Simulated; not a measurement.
## Trial inputs on ZnPd

All trials start from this input:

```yaml
crystal:
  lattice:
    - [2.8910708883, 0.0, 0.0]
    - [0.0, 2.8910708883, 0.0]
    - [0.0, 0.0, 3.34912441]
  atoms:
    - { symbol: Zn, position: [0.5, 0.5, 0.5] }
    - { symbol: Pd, position: [0.0, 0.0, 0.0] }
basis:
  ecutwfc: 420
kpoints:
  mp_grid: { grid: [6, 6, 4] }
hamiltonian:
  xc: pbe
scf:
  occupations: { method: gaussian, width: 0.1 }
output:
  forces: true
  stress: true
  eigenvalues: true
```

Command:

```bash
dft run input.yaml --threads 1 --pin off --max-ram 1331MiB --backend cpu --events-out ev --progress --plain --runs-dir out
```

The run converges in 6 SCF iterations on 30 irreducible k-points: pressure 4.44 GPa, no gap.

The inputs are trials, many of them unsound on purpose. Their numbers show the effect of the settings and aren't properties of the material. Each trial's input is given as a difference from the reference's; energies are extrapolated to zero smearing where there is one, and pressure is positive in compression. Charged cells sit in a uniform background, and their pressures hang on that convention.

Trial 1:

```diff
 crystal:
   atoms:
-    - { symbol: Zn, position: [0.5, 0.5, 0.5] }
+    - { symbol: Zn, position: [0.5, 0.5] }
 basis:
-  ecutwfc: 420
+  ecutwfc: 540
 scf:
+  max_iter: 80
+  convergence: { dr2_threshold: "1e-5 eV" }
+magnetization:
+  spin_polarized: true
+  initial_magnetization: 5.0
+  spin_locking: { lock_magnetization: hard }
```

What happens?

The program refuses the input:

```text
Error: YAML parse error: error: line 7 column 21: invalid length 2, expected an array of length 3
```

Next try, with these keys changed back:

```diff
 crystal:
   atoms:
-    - { symbol: Zn, position: [0.5, 0.5] }
+    - { symbol: Zn, position: [0.5, 0.5, 0.5] }
```

The run converges in 12 SCF iterations on 30 irreducible k-points: energy 7.64 eV per atom above the reference, pressure 76.67 GPa, no gap, cell moment 5.00 μB. It warns that the SCF threshold is loose for the forces; that the SCF threshold is loose for the stress.

Trial 2 (volume scaled):

```diff
 crystal:
   lattice:
-    - [2.8910708883, 0.0, 0.0]
-    - [0.0, 2.8910708883, 0.0]
-    - [0.0, 0.0, 3.34912441]
+    - [2.5924108404, 0.0, 0.0]
+    - [0.0, 2.5924108404, 0.0]
+    - [0.0, 0.0, 3.0031454647]
 basis:
-  ecutwfc: 420
+  ecutwfc: 500
 hamiltonian:
-  xc: pbe
+  xc: r2scan
```

What happens?

The run converges in 7 SCF iterations on 30 irreducible k-points: pressure 117 GPa, no gap.

Trial 3 (volume scaled):

```diff
 crystal:
   lattice:
-    - [2.8910708883, 0.0, 0.0]
-    - [0.0, 2.8910708883, 0.0]
-    - [0.0, 0.0, 3.34912441]
+    - [2.8229854143, 0.0, 0.0]
+    - [0.0, 2.8229854143, 0.0]
+    - [0.0, 0.0, 3.270251656]
-basis:
-  ecutwfc: 420
+basis: {}
 hamiltonian:
-  xc: pbe
+  xc: rpbe
+  pseudopotentials: { kind: paw, source: dft }
 scf:
+  n_extra_bands: 1
+  algorithm: direct_min
+  max_iter: 50
```

What does the program give?

The run converges in 9 SCF iterations on 30 irreducible k-points: at 660 eV, the cutoff that these potentials take when none is typed, pressure 23.36 GPa, no gap, on another set of potentials (valence electrons Zn 20, Pd 18; in the reference Zn 12, Pd 18).

Trial 4:

```diff
+total_charge: -0.5
 basis:
-  ecutwfc: 420
+  ecutwfc: 30
 scf:
-  occupations: { method: gaussian, width: 0.1 }
+  occupations: { method: fermi_dirac, width: "300 K" }
+  max_iter: 30
+  convergence: { dr2_threshold: "1e-5 eV" }
```

What happens?

The program refuses the input:

```text
Error: inconsistent input (basis.ecutwfc, kpoints): the smallest per-k basis holds n_pw = 7 plane waves (k-point 0, counted from 0 among those solved) but the deck needs at least 17 band(s) per channel, and no run solves more bands than the smallest per-k basis has plane waves …
```

Next try, with these keys changed back:

```diff
 basis:
-  ecutwfc: 30
+  ecutwfc: 420
```

The run converges in 6 SCF iterations on 30 irreducible k-points: pressure 8.86 GPa (with the neutralising background of the charged cell), no gap. It warns that the SCF threshold is loose for the forces; that the SCF threshold is loose for the stress.

Trial 5:

```diff
 hamiltonian:
-  xc: pbe
+  xc: lda
 scf:
-  occupations: { method: gaussian, width: 0.1 }
+  occupations: { method: fixed }
+  max_iter: 91
```

How does this run end?

The run converges in 8 SCF iterations on 30 irreducible k-points: pressure -5.49 GPa, no gap. It warns that bands overlap at the filling; that the bands looked metallic on the way.

Trial 6:

```diff
 crystal:
   atoms:
-    - { symbol: Pd, position: [0.0, 0.0, 0.0] }
+    - { symbol: Pd, position: [0.0, 0.0, 0.0], spin: -4.0 }
 basis:
-  ecutwfc: 420
+  ecutwfc: 500
+  precision: f64
 kpoints:
-  mp_grid: { grid: [6, 6, 4] }
+  mp_grid: { grid: [1, 1, 1], shift: [0.77, 0.89, 0.01] }
 hamiltonian:
-  xc: pbe
+  xc: r2scan
+  hubbard: { sites: [{ species: Zn, l: d, u: 8.7, j: 0.92 }] }
 scf:
+  lower_state_search: "off"
+  convergence: { dr2_threshold: "1e-3 eV" }
+  max_iter: 52
 output:
+  populations: true
+magnetization:
+  spin_polarized: true
+  initial_magnetization: -2.5
+  spin_locking: { lock_magnetization: hard }
```

How does this run end?

The run converges in 8 SCF iterations on 1 irreducible k-point: pressure 19.06 GPa, cell moment -2.50 μB. It warns that the SCF threshold is loose for the forces; that the state wasn't tested for a lower one; that the SCF threshold is loose for the stress. Under a U the state reached may not be the lowest.

Trial 7:

```diff
 basis:
-  ecutwfc: 420
+  ecutwfc: "10 Ha"
+  ecutrho_ratio: 8
 kpoints:
-  mp_grid: { grid: [6, 6, 4] }
+  mp_grid: { grid: [3, 4, 2], shift: [0.25, 0.25, 0.25] }
 hamiltonian:
+  pseudopotentials: { kind: paw, source: dft }
```

What happens?

The run converges in 8 SCF iterations on 24 irreducible k-points: pressure 27.15 GPa (unreliable at so low a cutoff), no gap, on another set of potentials (valence electrons Zn 20, Pd 18; in the reference Zn 12, Pd 18). It warns that the cutoff lies under the recommended one, 660 eV for these potentials; that the mesh lowers the symmetry.

Trial 8 (volume scaled):

```diff
 crystal:
   lattice:
-    - [2.8910708883, 0.0, 0.0]
-    - [0.0, 2.8910708883, 0.0]
-    - [0.0, 0.0, 3.34912441]
+    - [2.6692155815, 0.0, 0.0]
+    - [0.0, 2.6692155815, 0.0]
+    - [0.0, 0.0, 3.0921189431]
   atoms:
-    - { symbol: Pd, position: [0.0, 0.0, 0.0] }
+    - { symbol: Pd, position: [0.0, 0.0, 0.0], spin: 2.0 }
 kpoints:
-  mp_grid: { grid: [6, 6, 4] }
+  mp_grid: { kspacing: 1.3 }
 hamiltonian:
+  hubbard: { sites: [{ species: Pd, l: d, u_eff: 4.7 }], projectors: atomic }
 scf:
+  lower_state_search: "off"
 output:
+  populations: true
+magnetization:
+  spin_polarized: true
```

What does the program give?

The run converges in 26 SCF iterations on 6 irreducible k-points: pressure 94.35 GPa, no gap, cell moment 0.10 μB. It warns that the count of filled bands differs between k-points; that the state may be a saddle point, with a lower one beside it; that the starting moments were lost.

Wall time of the runs with 2 atoms in the input, where recorded: PBE single point (4 runs), 2 to 12 s each; LDA single point, 2.9 s; PBE+U single point, 3.7 s; r2SCAN single point, 4.9 s; r2SCAN+U single point, 7.5 s; RPBE single point, 16 s. They ran on one thread (processor not recorded). Each time covers all that its run computed. The program was a development build.
